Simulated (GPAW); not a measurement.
# PbF2 (Fluorocronite) (Fm-3m) in GPAW: a series of runs, part 2 of 2

GPAW 26.7.0.

### 3 Single point, LDA

run.py reads:

```python
from ase import Atoms
from ase.dft.bandgap import bandgap
from ase.io import write
from ase.units import GPa
from gpaw import GPAW, PW

atoms = Atoms(['Pb', 'F', 'F'],
              cell=[[0.0, 2.96366, 2.96366],
                    [2.96366, 0.0, 2.96366],
                    [2.96366, 2.96366, 0.0]],
              scaled_positions=[[0.0, 0.0, 0.0],
                                [0.75, 0.75, 0.75],
                                [0.25, 0.25, 0.25]],
              pbc=True)

calc = GPAW(mode=PW(600),
            xc='LDA',
            kpts={'size': (6, 6, 6), 'gamma': True},
            occupations={'name': 'fermi-dirac', 'width': 0.05},
            nbands=25,
            maxiter=120,
            txt='gpaw.txt')
atoms.calc = calc
energy = atoms.get_potential_energy()
forces = atoms.get_forces()
stress = atoms.get_stress()
calc.write('gs.gpw')
write('result.traj', atoms)
print(f'Energy: {energy:.6f} eV')
print('Forces (eV/A):')
print(forces.round(4))
print('Stress (GPa):', (stress / GPa).round(3))
print('Fermi level:', round(calc.get_fermi_level(), 4), 'eV')
print(f'Gap: {bandgap(calc)[0]:.4f} eV, direct: {bandgap(calc, direct=True)[0]:.4f} eV')
```

Potentials or basis: the program's PAW data sets (release 1.2.1) made for this functional, pw.

Started as:

```bash
> OMP_NUM_THREADS=1 python run.py
```

gpaw.txt:

```text
__  _  _
 | _ |_)|_||  |
 |__||  | ||/\| - 26.7.0

Input parameters:
  mode=PW(ecut=600.0),
  kpts=MonkhorstPack(size=(6, 6, 6), gamma=True),
  maxiter=120,
  nbands=25,
  occupations=Occupations(name='fermi-dirac', width=0.05),
  xc=XC(name='LDA')

Diagonalizing LCAO Hamiltonian
Converting LCAO to pw mode

                     F

            F

       Pb

Atoms  # Å, Bohr magnetons
|   | symbol |        x |        y |        z |    initial magnetic moments |
|---|--------|----------|----------|----------|-----------------------------|
| 0 |     Pb | 0.000000 | 0.000000 | 0.000000 | ( 0.0000,  0.0000,  0.0000) |
| 1 |      F | 4.445490 | 4.445490 | 4.445490 | ( 0.0000,  0.0000,  0.0000) |
| 2 |      F | 1.481830 | 1.481830 | 1.481830 | ( 0.0000,  0.0000,  0.0000) |

Unit cell  # Å
| periodic |        x |        y |        z |  lengths |    angles |
|----------|----------|----------|----------|----------|-----------|
|      yes | 0.000000 | 2.963660 | 2.963660 | 4.191248 | 60.000000 |
|      yes | 2.963660 | 0.000000 | 2.963660 | 4.191248 | 60.000000 |
|      yes | 2.963660 | 2.963660 | 0.000000 | 4.191248 | 60.000000 |

Number of symmetries: 48
Symmetry operations  # r_c * U_cc + t_c -> r_c
|    | kind |            matrix            |
|----|------|------------------------------|
|  0 |  σ   |  1, 0, 0,  1, 0,-1,  1,-1, 0 |
|  1 |  C2  |  1, 0, 0,  1,-1, 0,  1, 0,-1 |
|  2 |  E   |  1, 0, 0,  0, 1, 0,  0, 0, 1 |
|  3 |  σ   |  1, 0, 0,  0, 0, 1,  0, 1, 0 |
|  4 |  C4  |  1, 0,-1,  1, 0, 0,  1,-1, 0 |
|  5 |  S6  |  1, 0,-1,  1,-1, 0,  1, 0, 0 |
|  6 |  σ   |  1, 0,-1,  0, 1,-1,  0, 0,-1 |
|  7 |  C3  |  1, 0,-1,  0, 0,-1,  0, 1,-1 |
|  8 |  S6  |  1,-1, 0,  1, 0, 0,  1, 0,-1 |
|  9 |  C4  |  1,-1, 0,  1, 0,-1,  1, 0, 0 |
| 10 |  C3  |  1,-1, 0,  0,-1, 1,  0,-1, 0 |
| 11 |  σ   |  1,-1, 0,  0,-1, 0,  0,-1, 1 |
| 12 |  σ   |  0, 1, 0,  1, 0, 0,  0, 0, 1 |
| 13 |  C4  |  0, 1, 0,  0, 1,-1, -1, 1, 0 |
| 14 |  C3  |  0, 1, 0,  0, 0, 1,  1, 0, 0 |
| 15 |  S6  |  0, 1, 0, -1, 1, 0,  0, 1,-1 |
| 16 |  C2  |  0, 1,-1,  1, 0,-1,  0, 0,-1 |
| 17 |  σ   |  0, 1,-1,  0, 1, 0, -1, 1, 0 |
| 18 |  S4  |  0, 1,-1,  0, 0,-1,  1, 0,-1 |
| 19 |  C4  |  0, 1,-1, -1, 1, 0,  0, 1, 0 |
| 20 |  C3  |  0, 0, 1,  1, 0, 0,  0, 1, 0 |
| 21 |  σ   |  0, 0, 1,  0, 1, 0,  1, 0, 0 |
| 22 |  S6  |  0, 0, 1,  0,-1, 1, -1, 0, 1 |
| 23 |  C4  |  0, 0, 1, -1, 0, 1,  0,-1, 1 |
| 24 |  S4  |  0, 0,-1,  1, 0,-1,  0, 1,-1 |
| 25 |  C3  |  0, 0,-1,  0, 1,-1,  1, 0,-1 |
| 26 |  C2  |  0, 0,-1,  0,-1, 0, -1, 0, 0 |
| 27 |  S6  |  0, 0,-1, -1, 0, 0,  0,-1, 0 |
| 28 |  S4  |  0,-1, 1,  1,-1, 0,  0,-1, 0 |
| 29 |  C4  |  0,-1, 1,  0, 0, 1, -1, 0, 1 |
| 30 |  C2  |  0,-1, 1,  0,-1, 0,  1,-1, 0 |
| 31 |  σ   |  0,-1, 1, -1, 0, 1,  0, 0, 1 |
| 32 |  C3  |  0,-1, 0,  1,-1, 0,  0,-1, 1 |
| 33 |  S6  |  0,-1, 0,  0, 0,-1, -1, 0, 0 |
| 34 |  S4  |  0,-1, 0,  0,-1, 1,  1,-1, 0 |
| 35 |  C2  |  0,-1, 0, -1, 0, 0,  0, 0,-1 |
| 36 |  C2  | -1, 1, 0,  0, 1, 0,  0, 1,-1 |
| 37 |  S6  | -1, 1, 0,  0, 1,-1,  0, 1, 0 |
| 38 |  S4  | -1, 1, 0, -1, 0, 1, -1, 0, 0 |
| 39 |  C3  | -1, 1, 0, -1, 0, 0, -1, 0, 1 |
| 40 |  S6  | -1, 0, 1,  0, 0, 1,  0,-1, 1 |
| 41 |  C2  | -1, 0, 1,  0,-1, 1,  0, 0, 1 |
| 42 |  C3  | -1, 0, 1, -1, 1, 0, -1, 0, 0 |
| 43 |  S4  | -1, 0, 1, -1, 0, 0, -1, 1, 0 |
| 44 |  C2  | -1, 0, 0,  0, 0,-1,  0,-1, 0 |
| 45 |  i   | -1, 0, 0,  0,-1, 0,  0, 0,-1 |
| 46 |  σ   | -1, 0, 0, -1, 1, 0, -1, 0, 1 |
| 47 |  C2  | -1, 0, 0, -1, 0, 1, -1, 1, 0 |

BZ-sampling:
  Number of BZ points: 216
  Number of IBZ points: 16

  Monkhorst-Pack size: [6, 6, 6]
  Monkhorst-Pack shift: [0.08333333333333333, 0.08333333333333333, 0.08333333333333333]

K-points  # in reciprocal-cell coordinates
|     |                                coordinates |     weight |
|-----|--------------------------------------------|------------|
|   0 | (  0.00000000,   0.00000000,   0.00000000) | 0.00462963 |
|   1 | (  0.16666667,   0.16666667,   0.00000000) | 0.02777778 |
|   2 | (  0.16666667,   0.16666667,   0.16666667) | 0.03703704 |
|   3 | (  0.33333333,   0.16666667,   0.16666667) | 0.05555556 |
|   4 | (  0.33333333,   0.33333333,  -0.33333333) | 0.05555556 |
|   5 | (  0.33333333,   0.33333333,   0.00000000) | 0.02777778 |
|   6 | (  0.33333333,   0.33333333,   0.16666667) | 0.11111111 |
|   7 | (  0.33333333,   0.33333333,   0.33333333) | 0.03703704 |
|   8 | (  0.50000000,   0.33333333,  -0.33333333) | 0.11111111 |
|   9 | (  0.50000000,   0.33333333,  -0.16666667) | 0.05555556 |
| ... |                                            |            |
|  15 | (  0.50000000,   0.50000000,   0.50000000) | 0.01851852 |

Plane wave coefficients: 1807
Cutoff: 600.0 eV

Spin-components: 1 (collinear spins)
Bands:           25
Projectors:      16
Spin-degeneracy: 2
Datatype:        complex128

Parallelization:
  kpt:    1
  domain: 1
  band:   1

Density:
  Valence electrons: 28.0
  Components: 1
  Grid points: [24 24 24]
  Charge: 0.0  # |e|

Potential:
  Grid points: [24 24 24]

species:
  Pb:
    name:    Lead
    Z:       82.0
    valence: 14
    core:    68
    charge:  0.0  # [|e|]
    compensation charges:
      type: gauss
      rc: 0.38  # [Å]
      lmax: 2
    cutoffs:
      filter: 2.36  # [Å]
      core: 2.43  # [Å]
    projectors
    | kind |    occ | energy [eV] | rcut [Å] |
    |------|--------|-------------|----------|
    |   6s |  2.000 |     -12.249 |    1.259 |
    |   6p |  2.000 |      -3.713 |    1.275 |
    |   5d | 10.000 |     -21.326 |    1.217 |
    |    s |        |      14.962 |    1.259 |
    |    p |        |      23.498 |    1.275 |
    |    d |        |       5.885 |    1.217 |

    Using partial waves for Pb as LCAO basis

  F:
    name:    Fluorine
    Z:       9.0
    valence: 7
    core:    2
    charge:  0.0  # [|e|]
    compensation charges:
      type: gauss
      rc: 0.20  # [Å]
      lmax: 2
    cutoffs:
      filter: 1.14  # [Å]
      core: 0.74  # [Å]
    projectors
    | kind |    occ | energy [eV] | rcut [Å] |
    |------|--------|-------------|----------|
    |   2s |  2.000 |     -29.647 |    0.635 |
    |   2p |  5.000 |     -11.293 |    0.635 |
    |    s |        |      -2.435 |    0.635 |
    |    p |        |      15.918 |    0.635 |
    |    d |        |       0.000 |    0.635 |

    Using partial waves for F as LCAO basis

Reference energy: -572368.851215  # eV

eigensolver:
  PPCG
  Converge bands: occupied
  niter=2

density mixing:
  MSR1-Mixer
  Pratt-step length: 0.05
  Maximum mixing coefficient: 0.75
  Old densities: 10
  SVD Regularization: 0.005
  Good broyden scale: 1.0
  Trust region scale: 1.0
  Backstep threshold: 4.0
  History deletion threshold: 6.0
  Fourier metric: weight=20.0, sigma=0.015

occupation numbers:
  Fermi-Dirac:
    width: 0.0500  # eV

poisson solver:
  ecut: 4800.0  # eV

xc functional:
  name: None

convergence criteria:
- Maximum [total energy] change in last 3 cyles: 0.0005 eV / valence electron
- Maximum integral of absolute [dens]ity change: 0.0001 electrons / valence electron
- Maximum integral of absolute [eigenst]ate change: 4e-08 eV^2 / valence electron
maximum number of iterations: 120

SCF iterations
|iter     | |      energy | eigst |  dens |
|---------|-|-------------|-------|-------|
|iter:   1| |  -17.605574 | -0.21 |       |
|iter:   2| |  -17.183129 | -1.99 | -1.10 |
|iter:   3| |  -16.047125 | -0.86 | -1.15 |
|iter:   4| |  -16.020810 | -3.15 | -1.58 |
|iter:   5| |  -16.011577 | -3.66 | -1.85 |
|iter:   6| |  -16.011562c| -5.44 | -2.91 |
|iter:   7| |  -16.011569c| -6.25 | -3.24 |
|iter:   8| |  -16.011569c| -7.90c| -4.53c|

Converged in 8 steps
Energy contributions relative to reference atoms: (reference = -572368.851215)

Energy contributions:
  Kinetic:          21.681719
  Coulomb:         -22.961563
  Zero:              0.263936
  External:          0.000000
  Xc:              -14.995661
  Entropy:          -0.000000
  Spinorbit:         0.000000
  ----------------------------
  Free energy:     -16.011569
  Extrapolated:    -16.011569

dipole moment: (-25.136403, -25.136403, -25.136403)  # |e|*Ang

Fermi level: 3.774
Eigenvalues  # (at kpt = [0.000, 0.000, 0.000])
| band index |      eig [eV] | occ [0-2] |
|------------|---------------|-----------|
|          0 |       -18.671 |     2.000 |
|        ... |               |           |
|          6 |       -12.130 |     2.000 |
|          7 |        -2.599 |     2.000 |
|          8 |        -0.422 |     2.000 |
|          9 |        -0.422 |     2.000 |
|         10 |        -0.422 |     2.000 |
|         11 |         0.078 |     2.000 |
[... 8 lines left out ...]
|         20 |        19.301 |     0.000 |
|         21 |        19.301 |     0.000 |
|        ... |               |           |
|         24 |        19.391 |     0.000 |

Gap: 4.208 eV
Transition (v -> c):
  (s=0, k=8, n=13, [0.50, 0.33, -0.33]) -> (s=0, k=12, n=14, [0.50, 0.50, 0.00])
Direct/indirect transitions are different
Direct gap: 4.344 eV
Transition at: (s=0, k=12, n=13, [0.50, 0.50, 0.00])

Forces  # eV/Ang
|        x |        y |        z |
|----------|----------|----------|
| -0.00000 |  0.00000 | -0.00000 |  # Pb   0
| -0.00000 | -0.00000 | -0.00000 |  # F    1
| -0.00000 |  0.00000 | -0.00000 |  # F    2

Stress tensor  # eV/Ang^3
|         x |         y |        z |
|-----------|-----------|----------|
|  0.030656 | -0.000000 | 0.000000 |
| -0.000000 |  0.030656 | 0.000000 |
|  0.000000 |  0.000000 | 0.030656 |

# Writing to gs.gpw (mode='')
```

It took 7.5 s on 1 thread of Intel Xeon 6975P-C (Granite Rapids), shared host; peak memory 0.15 GiB.

Results:

```
Free energy            : -16.0116 eV
Pressure               : -4.9 GPa
Band gap on the k mesh : 4.21 eV, indirect (least direct gap 4.34 eV)
```

Levels at points of the mesh, in eV from the valence-band top:
```
           k point  band 10  band 11  band 12  band 13  band 14  band 15  band 16  band 17  band 18  band 19
(0.00, 0.00, 0.00)    -2.49    -2.49    -1.99    -1.99    -1.99     6.55     6.55     6.55    10.29    14.85
(0.50, 0.50, 0.00)    -3.62    -1.55    -1.55    -1.55    -0.14     4.21     7.73     7.73     8.57    13.96
(0.50, 0.50, 0.50)    -2.72    -2.72    -2.16    -2.16    -0.01     4.83     7.48     7.48    12.84    13.44
```

Caveat: the cutoff is short for stress and forces, so pressures can be off by a GPa or more; spin-orbit coupling is left out, which as a rule narrows the gap of such compounds by several tenths of an eV. A k mesh can miss the band edges.
